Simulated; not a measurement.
# ZrS: density of states with r2SCAN+D3(BJ)+U

Crystal: ZrS.

```
Zr S
1.0
     0.00000    2.62500    2.62500
     2.62500    0.00000    2.62500
     2.62500    2.62500    0.00000
Zr S
1 1
Direct
  0.00000 0.00000 0.00000
  0.50000 0.50000 0.50000
```

- Program: an electronic-structure code
- Task: density of states
- Functional: r2SCAN
- Dispersion: D3(BJ)
- Potentials or basis: all-electron LAPW, scalar-relativistic
- Cutoff: 212 eV (chosen from the basis error)
- Basis error allowed: 0.001 eV/atom
- k mesh: 9 × 9 × 9
- Occupations: fermi-dirac, width 0.025 eV
- Spin: no spin polarisation
- Hubbard terms: Zr d U = 2 eV
- Start of the occupations: auto
- Double counting: fll
- Hubbard projectors: ortho-atomic

```json
{
 "Pressure": "-1.9 GPa",
 "Band gap on the k mesh": "none (metal or under the smearing width)"
}
```

Levels at points of the mesh, in eV from the Fermi level:
```tsv
k point	band 18	band 19	band 20	band 21	band 22	band 23	band 24	band 25
(0.00, 0.00, 0.00)	-4.04	-4.04	-4.04	-1.37	-1.37	-1.37	-0.38	-0.38
```

States per cell in windows of 1 eV (zero at the Fermi level; states under -8 eV left out):
| from (eV) | total |
| --- | --- |
| -8.0 | 1.36 |
| -7.0 | 2.18 |
| -6.0 | 2.08 |
| -5.0 | 0.25 |
| -4.0 | 0.01 |
| -3.0 | 0.24 |
| -2.0 | 0.59 |
| -1.0 | 1.06 |
| 0.0 | 1.40 |
| 1.0 | 2.66 |
| 2.0 | 2.09 |
| 3.0 | 1.65 |
| 4.0 | 0.69 |
| 5.0 | 1.36 |
| 6.0 | 0.24 |
| 7.0 | 0.01 |

It took 23 s on 1 thread of AMD EPYC 7R43 64-Core Processor (Zen 3) (shared host), peak memory 0.4 GiB.

Caveat: U is the effective U less J, on atomic orbitals that reach past the spheres; U without spin polarisation on a metal has little footing; pairwise dispersion overbinds metals, which lowers pressure and volume; the dispersion damping was fitted for another functional or another form of the correction.
